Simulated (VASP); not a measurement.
A run of VASP 6.6.1 is set up as follows.

Contents of run.py:

```python
from ase.calculators.vasp import Vasp
from ase.dft.bandgap import bandgap
from ase.spacegroup import crystal

atoms = crystal(
    ['P', 'Al'],
    basis=[[0.25, 0.25, 0.25], [0.0, 0.0, 0.0]],
    spacegroup=216,
    setting=1,
    cellpar=[5.451, 5.451, 5.451, 90.0, 90.0, 90.0],
    primitive_cell=True,
)
calc = Vasp(
    directory='calc',
    xc='pbe',
    pp='PBE',
    setups='recommended',
    pp_version='54',
    prec='Accurate',
    encut=520,
    ediff=1e-06,
    ismear=0,
    sigma=0.1,
    lreal=False,
    lasph=True,
    nelm=80,
    algo='Normal',
    isif=2,
    lwave=False,
    lcharg=False,
    kpts=[8, 8, 8],
    gamma=True,
)
atoms.calc = calc

print('energy (eV):', atoms.get_potential_energy())
print('free energy (eV):', atoms.get_potential_energy(force_consistent=True))
print('forces (eV/A):')
print(atoms.get_forces())
print('stress (eV/A^3, Voigt):', atoms.get_stress())
print('Fermi level (eV):', calc.get_fermi_level())
gap, top, bottom = bandgap(calc)
print('band gap (eV):', gap, 'from (spin, k, band)', top, 'to', bottom)
```

Potentials or basis: VASP PAW PBE potentials, release 54 (P, Al).

Run with:

```sh
$ python run.py
```

Q: Predict the pressure.

A: 2.6 GPa.

Q: What does it give for the band gap on the k mesh?

A: 1.57 eV, indirect (least direct gap 3.35 eV).

**The experiment to reproduce.**

A printed reference work, data compilation reports, for a bulk crystal of AlP at 4.2 K: band gap 2.505 eV (indirect).

Against the measured gap of AlP, 2.505 eV (indirect; 4.2 K; a printed reference work, data compilation), the calculated 1.57 eV is off by -0.94 eV. The value is that of PBE on a finite k mesh, which can miss the band edges, without temperature or zero-point motion. Semilocal functionals fall short of measured gaps as a rule.

The PBE single point behind this (2 atoms in its input) took 17 s on one MPI rank of Intel Xeon Platinum 8488C (Sapphire Rapids). The host was shared with other jobs, which can slow a run.
